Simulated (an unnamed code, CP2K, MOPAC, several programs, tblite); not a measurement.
# Many methods on one cell: WP2 (Cmc2_1)

WP2 (started from an entry of an open crystallographic database), relaxed with r2SCAN in the unnamed code, was computed with several methods. The symmetry is Cmc2_1 (No. 36, orthorhombic); conventional cell a = 3.185 Å, b = 11.168 Å, c = 4.989 Å, 14.79 Å³ an atom. P has 1 P at 2.16 Å and 4 W at 2.49–2.50 Å; P has 1 P at 2.16 Å and 3 W at 2.50–2.51 Å; W has 7 P at 2.49–2.51 Å. Calculated for a static, non-magnetic cell.

```
CELL_PARAMETERS angstrom
1.59247 -5.58396 0.00000
1.59247 5.58396 0.00000
0.00000 0.00000 4.98923
ATOMIC_POSITIONS crystal
P 0.56915 0.43085 0.11746
P 0.43085 0.56915 0.61746
P 0.70059 0.29941 0.80043
P 0.29941 0.70059 0.30043
W 0.90665 0.09335 0.99911
W 0.09335 0.90665 0.49911
```

Gaps and times are for a single point on this cell; volume and bulk modulus come from each method's own relaxation or energy curve at fixed shape, which is too stiff where a cell has free coordinates or axes. Times are rough, from shared hosts (Arm Neoverse V1), and each method has its own mesh and cell size. A double dagger marks a value from a curve with shape and coordinates held. PM7 (MOPAC): levels, charges or heat of formation failed a check of plausibility, so no values are given. PM7 (MOPAC), GFN1-xTB (tblite), GFN2-xTB (tblite) treat a cluster of cells at its zone centre, which samples few k points: where these miss a band edge, the gap comes out too large for that reason alone. Gaps from k meshes are read at a limited set of points (mesh, symmetry points, PBE's band edges), so each method's own least gap may be somewhat smaller. xTB and the PM methods were fitted mostly to molecules, and can miss a solid's gap by electronvolts. Minimal bases can be far off for gaps. d marks a direct gap, i an indirect one (no mark: not told apart), a dash a value that wasn't computed or didn't pass its checks.

| method | kind | gap (eV) | own volume (Å³/atom) | bulk modulus (GPa) | atoms computed | processor time |
| --- | --- | --- | --- | --- | --- | --- |
| light PBE (260 eV and a coarse mesh) | light plane-wave | overlap 0.57 | – | – | 6 | 3 s |
| GFN1-xTB (tblite) | tight binding | 0.14 | 15.34‡ | 179‡ | 72 | |
| GFN2-xTB (tblite) | tight binding | 0 | 14.89‡ | 136‡ | 72 | |
| PBE | semilocal | overlap 0.56 | 14.91 | 203‡ | 6 | 25 s |
| PBE/SZV (CP2K) | small basis | overlap 1.11 | – | – | 6 | |
| r2SCAN | semilocal | overlap 0.57 | 14.79 | 213‡ | 6 | 53 s |
| PBE/DZVP (CP2K) | small basis | overlap 0.57 | 14.93‡ | 200‡ | 6 | |
| PM7 (MOPAC) | semi-empirical | – | – | – | 72 | |

Volumes against r2SCAN's: PBE +0.8 %.

With PBE and r2SCAN the bands overlap or touch, or nearly. Semilocal functionals can close a real gap, so this doesn't show a metal; small gaps of other methods may in turn close between the points read or with spin-orbit coupling, and the solid may be a semimetal.

Spin-orbit coupling is left out, which matters wherever the heavy atoms make up the band edges.
